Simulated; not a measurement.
**CdTe: energy and pressure over a range of volumes**

The task here is to estimate one member of a computed series from the others.

Computed with an electronic-structure code (DFT PBEsol, scalar-relativistic, unless a step's input says otherwise).

### The system as given

The structure is trigonal, space group P3_121 (No. 152). Conventional cell: a = 4.625 Å, b = 4.625 Å, c = 10.500 Å, α = 90.00°, β = 90.00°, γ = 120.00°. Cd (site symmetry 2) has 4 Te at 2.89 to 2.91 Å as nearest neighbours. Te (site symmetry 2) is surrounded by 4 Cd at 2.89 to 2.91 Å.

Coordinates:

```cif
data_structure
_symmetry_space_group_name_H-M 'P 1'
_symmetry_Int_Tables_number 1
_cell_length_a 4.6247
_cell_length_b 4.6247
_cell_length_c 10.5000
_cell_angle_alpha 90.000
_cell_angle_beta 90.000
_cell_angle_gamma 120.000
_cell_volume 194.48
loop_
_atom_site_label
_atom_site_type_symbol
_atom_site_fract_x
_atom_site_fract_y
_atom_site_fract_z
_atom_site_occupancy
Cd1 Cd 0.00000 0.49363 0.66667 1
Cd2 Cd 0.50637 0.50637 0.00000 1
Cd3 Cd 0.49363 0.00000 0.33333 1
Te1 Te 0.00000 0.49712 0.16667 1
Te2 Te 0.50288 0.50288 0.50000 1
Te3 Te 0.49712 0.00000 0.83333 1
```

Structure from a Materials Project entry, not relaxed further.

Atoms are numbered in the order of the input: Cd1, Cd2, Cd3, Te4, Te5, Te6.

Set-up of the first run:

Input file input.yaml:

```yaml
crystal:
  lattice:
    - [4.5302609662, 0.0, 0.0]
    - [-2.2651304831, 3.9233210825, 0.0]
    - [0.0, 0.0, 10.2856306314]
  atoms:
    - { symbol: Cd, position: [0.0, 0.493627, 0.6666666667] }
    - { symbol: Cd, position: [0.506373, 0.506373, 0.0] }
    - { symbol: Cd, position: [0.493627, 0.0, 0.3333333333] }
    - { symbol: Te, position: [0.0, 0.497123, 0.1666666667] }
    - { symbol: Te, position: [0.502877, 0.502877, 0.5] }
    - { symbol: Te, position: [0.497123, 0.0, 0.8333333333] }
kpoints:
  mp_grid: { grid: [9, 9, 4] }
  band_path:
    path:
      - [0.0, 0.0, 0.0]
      - [0.5, 0.0, 0.0]
      - [0.3333333333, 0.3333333333, 0.0]
      - [0.0, 0.0, 0.0]
      - [0.0, 0.0, 0.5]
      - [0.5, 0.0, 0.5]
      - [0.3333333333, 0.3333333333, 0.5]
      - [0.0, 0.0, 0.5]
      - [0.5, 0.0, 0.5]
    npoints: 5
scf:
  occupations: { method: fermi_dirac, width: 0.03 }
hamiltonian:
  xc: pbesol
  pseudopotentials: { kind: all_electron, lapw: { basis_error: 0.0005 } }
output:
  forces: true
  stress: true
  eigenvalues: true
```

Launch:

```bash
$ dft run input.yaml --threads 2 --pin off --max-ram 8192MiB --backend cpu --events-out ev --progress --plain --runs-dir out
```

Among the steps run: Volume × 0.94, LAPW; Volume × 0.94, PAW; Volume × 0.94, crystal datasets; Volume × 0.98, LAPW; Volume × 0.98, PAW; Volume × 0.98, crystal datasets; Volume × 1.01, LAPW; Volume × 1.01, PAW; Volume × 1.01, crystal datasets; Volume × 1.04, LAPW; Volume × 1.04, PAW; Volume × 1.04, crystal datasets.

One of the session's tables, all rows but one given; the rest of the session is left out.

```
          method  volume (Å³/atom)  pressure (GPa)  largest force (eV/Å)
            LAPW            30.469           -0.24                 0.003
            LAPW            31.765           -1.96                 0.006
            LAPW            32.414           -2.67                 0.011
            LAPW            32.738           -3.00                 0.013
            LAPW            33.710           -3.86                 0.018
             PAW            30.469               ?                     ?
             PAW            31.765           -1.97                 0.006
             PAW            32.414           -2.68                 0.011
             PAW            32.738           -3.00                 0.013
             PAW            33.710           -3.86                 0.018
crystal datasets            30.469           -0.24                 0.003
crystal datasets            31.765           -1.96                 0.006
crystal datasets            32.414           -2.67                 0.011
crystal datasets            32.738           -3.00                 0.013
crystal datasets            33.710           -3.86                 0.018
```

**Question.** Estimate the row for PAW, 30.469.

**Answer.** pressure (GPa): -0.25; largest force (eV/Å): 0.003. In the column «pressure (GPa)» it lies between crystal datasets, 31.765 (-1.96) and LAPW, 30.469 (-0.24).

Limits of these values: Spin-orbit coupling is left out, though the cell holds Te; in elements this heavy it can shift bands and gaps by tenths of an eV. Warnings in the runs' records: gradients without spin orbit, crystal datasets made.

Cost: 15 timed runs behind this (inputs of 6 atoms) took 9.4 s to 1.8 min of wall time each (median 16 s), on 2 threads of Intel Xeon Platinum 8559C (Emerald Rapids). The hosts were shared, and the program was a development build.
